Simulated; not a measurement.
# Ti2Sn: biaxial strain in the a-b plane

An exercise on one series of results from a longer session: the logs are not shown, and one member is left open.

Program: an electronic-structure code. Level of theory: DFT r2SCAN, scalar-relativistic, plane waves, PAW. These are calculated values, not measurements.

2 further runs of the same task are left out: 2 set aside as unsound or not needed.

### Starting point

The structure is hexagonal, space group P6_3/mmc (No. 194). Conventional cell: a = 4.730 Å, b = 4.730 Å, c = 5.618 Å, α = 90.00°, β = 90.00°, γ = 120.00°. Ti (site symmetry -6m2) is surrounded by 5 Sn at 2.73 to 2.81 Å and 6 Ti at 3.07 Å. Ti (site symmetry -3m) is surrounded by 8 Ti at 2.81 to 3.07 Å and 6 Sn at 3.07 Å. Sn (site symmetry -6m2) is surrounded by 11 Ti at 2.73 to 3.07 Å.

Coordinates:

```
CELL_PARAMETERS angstrom
4.73044 0.00000 0.00000
-2.36522 4.09669 0.00000
0.00000 0.00000 5.61756
ATOMIC_POSITIONS crystal
Ti 0.33333 0.66667 0.75000
Ti 0.66667 0.33333 0.25000
Ti 0.00000 0.00000 0.00000
Ti 0.00000 0.00000 0.50000
Sn 0.33333 0.66667 0.25000
Sn 0.66667 0.33333 0.75000
```

It is the result of an earlier relaxation at this level (volume 18.14 Å³/atom; gap on the mesh: none (metal)).

The unstrained cell comes from an earlier run at this level (6 atoms, E(σ→0) -22097.0484 eV, gap none (metal)).

The first run:

The input, input.yaml:

```yaml
crystal:
  lattice:
    - [4.6831400724, 0.0, 0.0]
    - [-2.3415700362, 4.0557182721, 0.0]
    - [0.0, 0.0, 5.6512658688]
  atoms:
    - { symbol: Ti, position: [0.3333333333, 0.6666666667, 0.75] }
    - { symbol: Ti, position: [0.6666666667, 0.3333333333, 0.25] }
    - { symbol: Ti, position: [0.0, 0.0, 0.0] }
    - { symbol: Ti, position: [0.0, 0.0, 0.5] }
    - { symbol: Sn, position: [0.3333333333, 0.6666666667, 0.25] }
    - { symbol: Sn, position: [0.6666666667, 0.3333333333, 0.75] }
basis:
  ecutwfc: 500
kpoints:
  mp_grid: { grid: [12, 12, 6] }
hamiltonian:
  xc: r2scan
scf:
  occupations: { method: gaussian, width: 0.1 }
output:
  forces: true
  stress: true
  eigenvalues: true
relax:
  adjacent_minimum: "off"
  f_tol: 0.008
  max_steps: 40
  cell: { stress_tol: 0.015, fix: [a, b, gamma] }
```

On the command line:

```bash
$ dft run input.yaml --threads 1 --pin off --max-ram 2560MiB --backend cpu --events-out ev --progress --plain --runs-dir out
```

Steps of the session up to this table: Strain -1.0 %; At +1.0 %; The cell strained by -2.0 %; The gap over the whole zone at -2.0 %; Strain +2.0 %; The cell strained by -3.0 %; The gap over the whole zone at -3.0 %.

One of the session's tables, all rows but one given; the rest of the session is left out.

Lengths are those of the vectors of the cell that was run; stresses in GPa:

| strain (%) | ΔE (meV/atom) | a (Å) | b (Å) | c (Å) |
| --- | --- | --- | --- | --- |
| -3.0 | 35.3 | 4.589 | 4.589 | 5.682 |
| -2.0 | 15.3 | 4.636 | 4.636 | 5.659 |
| -1.0 | ? | ? | ? | ? |
| +0.0 | 0.0 | 4.730 | 4.730 | 5.618 |
| +1.0 | 3.4 | 4.778 | 4.778 | 5.599 |
| +2.0 | 13.4 | 4.825 | 4.825 | 5.581 |

**Question.** Estimate the row for strain (%) = -1.0.

Worked estimate for «ΔE (meV/atom)». A straight line through the neighbours (-2.0, 15.3) and (0.0, 0.0) gives 15.3 + (0.0 − 15.3) × (-1.0 + 2.0) / (0.0 + 2.0) = 7.7; a parabola fitted to 4 rows on both sides gives 3.8.

**Answer.** ΔE (meV/atom): 3.7; a (Å): 4.683; b (Å): 4.683; c (Å): 5.638. In «ΔE (meV/atom)» the line misses by +4.0 and the parabola by +0.1.

ΔE is over the unstrained cell. Stress in GPa, positive in compression, on the Cartesian axes of the input. 

To keep in mind: Warnings in the runs' records: band edges overlap.

Run times: 9 timed runs behind this (inputs of 6 atoms) needed 55 s to 4.6 min of wall time each (median 92 s), on one thread of various Arm Neoverse and Intel Xeon processors. For example: r2SCAN single point, 57 s; r2SCAN cell relaxation (6 runs), 88 s to 4.6 min each. The times give a sense of scale, and aren't a controlled comparison. The hosts were shared, and the program was a development build.
